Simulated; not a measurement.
The system is SiS2.

```
S Si
1.0
    -2.77961    2.77961    4.33698
     2.77961   -2.77961    4.33698
     2.77961    2.77961   -4.33698
S Si
4 2
Direct
  0.65799 0.62500 0.53299
  0.37500 0.90799 0.03299
  0.87500 0.34201 0.96701
  0.09201 0.12500 0.46701
  0.00000 0.00000 0.00000
  0.75000 0.25000 0.50000
```

The cell comes from a database or a generator and needn't be the stable form of this composition.

Base run:

* Program: an electronic-structure code
* Functional: LDA
* Potentials or basis: all-electron LAPW, scalar-relativistic
* Cutoff: 251 eV (chosen from the basis error)
* Basis error allowed: 0.002 eV/atom
* k mesh: 7 × 7 × 7
* Occupations: fermi-dirac, width 0.05 eV
* Spin: no spin polarisation

Its results: band gap on the k mesh 3.05 eV, indirect (least direct gap 3.16 eV); pressure -1.6 GPa; largest force 0.059 eV/Å.

Problem. The run is repeated on the same cell with these changes: functional from LDA to PBEsol. What comes out?

Solution. Band gap on the k mesh 3.12 eV, indirect (least direct gap 3.22 eV); pressure 0.1 GPa; largest force 0.180 eV/Å.

PBEsol binds less tightly than LDA, so the same cell stands under more pressure.

A k mesh can miss the band edges.

Wall-clock times with 6 atoms in the input: LDA band structure, 49 s; PBEsol band structure, 54 s. They ran on 4 threads of Intel Xeon at 2.5 GHz (Skylake/Cascade Lake). The times give a sense of scale, and aren't a controlled comparison. The hosts were shared, and the program was a development build.
